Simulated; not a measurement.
**Strain and field gradients in SnS**

Cell: a COD entry, its atoms then relaxed with PBE in this cell.

```xyz
8
Lattice="11.3200 0.0000 0.0000 0.0000 4.0500 0.0000 0.0000 0.0000 4.2420" Properties=species:S:1:pos:R:3 pbc="T T T"
Sn    1.3624    1.0125    0.4580
Sn    4.2976    3.0375    2.5790
Sn    7.0224    1.0125    1.6630
Sn    9.9576    3.0375    3.7840
S     9.6409    1.0125    2.0232
S     7.3391    3.0375    4.1442
S     3.9809    1.0125    0.0978
S     1.6791    3.0375    2.2188
```

Sites (sets of like atoms) are named by element and the number of their first atom in this list.

Computed with an electronic-structure code: DFT, PBE, plane waves and PAW, scalar-relativistic, 420 eV cutoff, Γ-centred 4×11×10 k-points, Fermi–Dirac smearing 0.02 eV.

The cell is stretched along z (the third Cartesian axis of the run's cell), x and y held, and the ions relax again each time.

| strain along z (%) | Sn: V along z (10²¹ V/m²) | S: V along z (10²¹ V/m²) |
| --- | --- | --- |
| -3 | ? | ? |
| -2 | 3.99 | -0.53 |
| -1 | 3.55 | -0.61 |
| 0 | 3.41 | -0.58 |
| +1 | 3.39 | -0.55 |
| +2 | 2.89 | -0.66 |
| +3 | 2.65 | -0.71 |

Problem. Estimate the row at -3 % from the others.

Solution. Sn: 4.30; S: -0.51. Worked for Sn: a straight line through the other 6 rows has a slope of -0.249 × 10²¹ V/m² per per cent of strain and gives 4.19 at -3 %, against 4.30 from the run; the rows don't lie on one smooth curve, and relaxations that stop at forces of about 0.02 eV/Å can cause such scatter. Worked for S: a straight line through the other 6 rows has a slope of -0.029 × 10²¹ V/m² per per cent of strain and gives -0.51 at -3 %, against -0.51 from the run; the rows don't lie on one smooth curve, and relaxations that stop at forces of about 0.02 eV/Å can cause such scatter.

Without spin–orbit coupling (the program notes it for Sn) the gradients can shift by some per cent, and by up to a factor of two, as the program warns.

Cost: 7 timed runs behind this (inputs of 8 atoms) needed 2.2 to 4.2 min of wall time each (median 3.2 min), on one thread of Intel Xeon Platinum 8488C (Sapphire Rapids). Launch command: `dft run input.yaml --threads 1 --pin off --max-ram 3072MiB --backend cpu --events-out ev --progress --plain --runs-dir out`. The hosts were shared with other jobs. The program was a development build.
